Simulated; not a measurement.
input.yaml

```yaml
crystal:
  lattice:
    - [3.2879671587, 0.0, 0.0]
    - [-1.6439835793, 2.8474630862, 0.0]
    - [0.0, 0.0, 7.13044135]
  atoms:
    - { symbol: Zn, position: [0.0, 0.0, 0.75] }
    - { symbol: Zn, position: [0.0, 0.0, 0.25] }
    - { symbol: O, position: [0.3300451734, 0.6582837694, 0.2446665293] }
    - { symbol: O, position: [0.66666667, 0.33333333, 0.75] }
basis:
  ecutwfc: 420
kpoints:
  mp_grid: { grid: [9, 9, 4] }
hamiltonian:
  xc: pbe
scf:
  occupations: { method: gaussian, width: 0.02 }
output:
  forces: true
  stress: true
  eigenvalues: true
```

Command:
```bash
dft run input.yaml --threads 1 --pin off --max-ram 1331MiB --backend cpu --events-out ev --progress --plain --runs-dir out
```

Method: DFT PBE, scalar-relativistic, plane waves, PAW.

From the run's log, abridged:

```
Pseudopotentials: kind: paw
Pseudopotential: Zn, paw, valence charge 12, recommended cutoff 420 eV (normal)
Pseudopotential: O, paw, valence charge 6, recommended cutoff 420 eV (normal)
Functional definition: PBE
Crystal: 4 atoms, lattice volume = 66.758 Å³
Basis set: ecut = 420 eV, 1319 PW (Γ), exchange–correlation on 48×48×96 points (8 copies of the dense FFT grid, shifted against one another)
Bands: 22, of which v1, the nominal top of the filled ones, is band 18 counted from 1 (17 counted from 0)
Symmetry: 1 space group operations
Space group: P1 (ITA 1), of the structure as read, at distance tolerance 4.1e-5 Å
k-points: 163 of 324 (time reversal used)
Initial density: superposition of atomic densities (neutral atoms: chi_scale 0, normalization atom), corrected by the library's trained network
Initial wavefunctions: pseudopotential atomic-orbital guess
Functional: x = pbe(κ = 0.804, μ = 0.21951497), c = pbe(β = 0.06672455)
SCF iter   1: F=—  HF=-7772.809450 eV  |F-HF|=—  |Δ(HF+E_count)|=         —  Δρ=3.82e-3  dr2=4.37e-3  ethr=1.77e-3  ⟨swp⟩=6.0  Hψ=15890  notcnv=0
SCF iter   2: F=—  HF=-7772.810549 eV  |F-HF|=—  |Δ(HF+E_count)|=   1.10e-3  Δρ=1.30e-3  dr2=3.46e-4  ethr=1.21e-5  ⟨swp⟩=2.0  Hψ=8448  notcnv=0
SCF iter   3: F=—  HF=-7772.810476 eV  |F-HF|=—  |Δ(HF+E_count)|=   7.33e-5  Δρ=8.99e-4  dr2=2.68e-4  ethr=9.61e-7  ⟨swp⟩=2.0  Hψ=6493  notcnv=0
SCF iter   4: F=—  HF=-7772.810481 eV  |F-HF|=—  |Δ(HF+E_count)|=   4.61e-6  Δρ=1.18e-4  dr2=1.43e-5  ethr=7.44e-7  ⟨swp⟩=2.6  Hψ=6266  notcnv=0
SCF iter   5: F=—  HF=-7772.810567 eV  |F-HF|=—  |Δ(HF+E_count)|=   8.58e-5  Δρ=7.43e-5  dr2=5.34e-6  ethr=3.96e-8  ⟨swp⟩=2.5  Hψ=6205  notcnv=0
SCF iter   6: F=—  HF=-7772.810571 eV  |F-HF|=—  |Δ(HF+E_count)|=   4.67e-6  Δρ=3.96e-5  dr2=9.21e-7  ethr=1.48e-8  ⟨swp⟩=2.1  Hψ=6375  notcnv=0
SCF iter   7: F=-7772.810571 eV  HF=-7772.810571 eV  |F-HF|=6.69e-8  |Δ(HF+E_count)|=   4.50e-8  Δρ=1.21e-5  dr2=6.45e-8  ethr=2.78e-10  ⟨swp⟩=3.0  Hψ=16180  notcnv=0
SCF 1 converged in 7 iterations: F = -7772.810571 eV  dr2 = 6.45e-8
SCF converged after 7 iterations
Free energy (F): -7772.810571 eV
Harris-Foulkes:  -7772.810571 eV  (|F-HF|=6.69e-8)
Internal energy: -7772.810571 eV  (E = F + TS)
E sigma→0 (E₀):  -7772.810571 eV
Fermi energy:    3.974036 eV
--- Per-component energies (eV) ---
  E_band       = -67.669424
  E_kinetic    = 607.885366
  E_local      = -4922.477329  (includes V_loc(G=0)·N_el)
  E_nonlocal   = 1331.512057
  E_hartree    = 2038.089226
  E_xc         = -418.545844
  E_vxc        = -287.687063  (∫ρ·V_xc dr)
  E_paw        = -3976.746086  (= ΣΔE_a)
  E_vpaw       = -873.078984  (= ΣTr[D̂ρ^β])
  E_aug_tail   = 0.004216  (compensation charges beyond the density's cutoff)
  E_ewald      = -2432.532178
  E_smearing   =  0.000000  (= −TS)
--- Forces (eV/Å), atoms counted from 1 ---
  atom   1  Zn    -0.00012200     0.00104222     0.02023344
  atom   2  Zn     0.02949267    -0.29054136    -0.07283076
  atom   3  O     -0.02956080     0.29090668     0.08045824
  atom   4  O      0.00019037    -0.00141125    -0.02786600
--- Stress (GPa, compression-positive) ---
       -1.843070       0.076678       0.002634
        0.076678      -0.471834      -0.026134
        0.002634      -0.026134       0.265662
  P = ⅓ Tr σ = -0.6831 GPa (-6.831 kbar)
--- Band table (eV; the first three rows and the last of 163) ---
  k-point 0: bands = ["-13.9144", "-13.8344", "-2.5850", "-2.5670", "-2.5619", "-2.5451", "-1.4423", "-1.2461", "-1.2450", "-1.2088", "-1.2080", "-1.1308", "0.3800", "1.8031", "3.4969", "3.5416", "3.5422", "3.5783", "4.3690", "6.9035", "8.7109", "14.4545"]
  k-point 1: bands = ["-13.9029", "-13.8462", "-2.5839", "-2.5657", "-2.5631", "-2.5464", "-1.4076", "-1.2408", "-1.2397", "-1.2143", "-1.2134", "-1.1924", "0.5605", "1.5326", "3.4975", "3.5419", "3.5421", "3.5784", "4.7140", "6.3560", "9.4203", "12.5282"]
  k-point 2: bands = ["-13.8771", "-13.8723", "-2.5827", "-2.5644", "-2.5642", "-2.5479", "-1.3189", "-1.3059", "-1.2298", "-1.2281", "-1.2251", "-1.2250", "0.9936", "1.0245", "3.4979", "3.5419", "3.5421", "3.5783", "5.4648", "5.4923", "10.7663", "10.8479"]
  k-point 162: bands = ["-13.4495", "-13.4278", "-2.4155", "-2.4120", "-1.7653", "-1.7439", "-1.7301", "-1.6336", "-1.2955", "-1.2641", "-1.1895", "-1.0399", "0.1224", "0.3624", "1.5957", "1.6589", "2.3696", "2.6482", "8.3975", "8.4746", "10.8817", "11.9551"]
```

The calculation finished and met its thresholds.

 The cell holds layers, and where no dispersion correction was added their binding is poorly described.

The PBE single point behind this (4 atoms in its input) took 38 s on one thread (processor not recorded). The program was a development build.
